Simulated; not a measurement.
# KCl with Se replacing Cl: do the settings matter for the field gradients?

Cell: a supercell of KCl (CsCl type, Pm-3m) built from a computed structure from the Materials Project (it need not be an observed phase), with all atoms left at the host's positions.

Space group Fm-3m (No. 225); a = 15.3568 Å.

| site | Wyckoff | site symmetry | x | y | z |
| --- | --- | --- | --- | --- | --- |
| K1 | 32f | .3m | 0.3750 | 0.8750 | 0.8750 |
| K6 | 32f | .3m | 0.6250 | 0.1250 | 0.3750 |
| Se | 4b | m-3m | 0.5000 | 0.0000 | 0.0000 |
| Cl18 | 24d | m.mm | 0.5000 | 0.2500 | 0.2500 |
| Cl21 | 8c | -43m | 0.7500 | 0.2500 | 0.2500 |
| Cl24 | 24e | 4m.m | 0.7500 | 0.5000 | 0.5000 |
| Cl28 | 4a | m-3m | 0.0000 | 0.5000 | 0.5000 |

One atom of each set is listed; the run and its k-mesh use a cell of 32 atoms with edges of 10.86, 10.86, 10.86 Å.

Reference run. Level of theory: DFT, PBE, plane waves and PAW, scalar-relativistic, 420 eV cutoff, Γ-centred 2×2×2 k-points, Fermi–Dirac smearing 0.01 eV, cell charge -1.

Problem. The input is changed as follows: `basis.ecutwfc`: not typed → 22.0 Ry; `scf.occupations.method`: fermi_dirac → cold; `scf.occupations.width`: 0.01 → 0.05. What happens to V_zz (10²¹ V/m²) and η?

Solution. 

```tsv
site	V_zz reference	η reference	V_zz changed	η changed
K1	-1.33	0.00	-1.31	0.00
K6	0.095	0.00	0.093	0.00
Se	0.00	–	0.00	–
Cl18	-0.63	0.12	-0.62	0.11
Cl24	-1.26	0.00	-1.27	0.00
```

No V_zz moves by more than 0.02. In per cent, |V_zz| changes by -1 on K, 0 on Cl (all sites that start above 0.5). Other sites without a gradient aren't listed. The gap of 2.2 eV is far wider than the smearing, so the levels stay full or empty whatever the smearing's form; with a small gap this would fail. SCF iterations: 8 and 8. New warnings: cutoff below recommended. In the changed run the cutoff of 299 eV lies below the one recommended for these PAW files, yet the gradients stay close to the reference.

On the reference run: The defect repeats with the cell of 32 atoms, so it feels its images: sites between two images don't show the values beside a lone defect, and zeros or small values of η there can come from the images' arrangement. A uniform background compensates the cell's charge. The neighbours have not yet relaxed around the defect (largest force 0.41 eV/Å), so a real crystal will differ.

Of two timed runs behind this (inputs of 32 atoms), the shorter took 39 s of wall time and the longer 63 s, on one thread of Arm Neoverse V1. Launch command: `dft run input.yaml --threads 1 --pin off --max-ram 3072MiB --backend cpu --events-out ev --progress --plain --runs-dir out`. The machines were shared, so the times are rough. The program was a development build.
